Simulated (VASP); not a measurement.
LaS:

```
CELL_PARAMETERS angstrom
0.00000 2.94160 2.94160
2.94160 0.00000 2.94160
2.94160 2.94160 0.00000
ATOMIC_POSITIONS crystal
La 0.00000 0.00000 0.00000
S 0.50000 0.50000 0.50000
```

The cell is a database's computed one.

- Program: VASP 6.6.1
- Task: relaxation of cell and atoms
- Functional: PBE
- Dispersion: D3(BJ)
- Potentials or basis: VASP PAW PBE potentials, release 64 (La, S)
- Cutoff: 600 eV
- k mesh: 12 × 12 × 12
- Occupations: gaussian, width 0.1 eV
- Spin: no spin polarisation

At the start: pressure -2.9 GPa; volume 25.45 Å³/atom.

Question: How do energy, volume and symmetry change on relaxing?

Answer: Over 3 steps the energy falls by 8.2 meV/atom and the volume is 24.57 Å³/atom (-3.5 %); space group Fm-3m (No. 225, to 0.05 Å).

Step by step:
```csv
step,energy change (eV),largest force (eV/Å),pressure (GPa),volume (Å³)
1,0.0000,0.0000,-2.86,50.91
2,-0.0035,0.0000,2.88,47.63
3,-0.0165,0.0000,-0.03,49.13
```

Final structure:
```yaml
crystal:
  lattice:
    - [0.00000, 2.90698, 2.90698]
    - [2.90698, 0.00000, 2.90698]
    - [2.90698, 2.90698, 0.00000]
  atoms:
    - { symbol: La, position: [0.00000, 0.00000, 0.00000] }
    - { symbol: S, position: [0.50000, 0.50000, 0.50000] }
```

Caveat: pairwise dispersion overbinds metals, which lowers pressure and volume.

Time and hardware: the PBE+D3(BJ) cell relaxation behind this (2 atoms in its input) took 4.4 min of wall time on one MPI rank of Intel Xeon 6975P-C (Granite Rapids). The command was `mpirun -np 1 vasp_std > vasp.out`. The host was shared with other jobs.
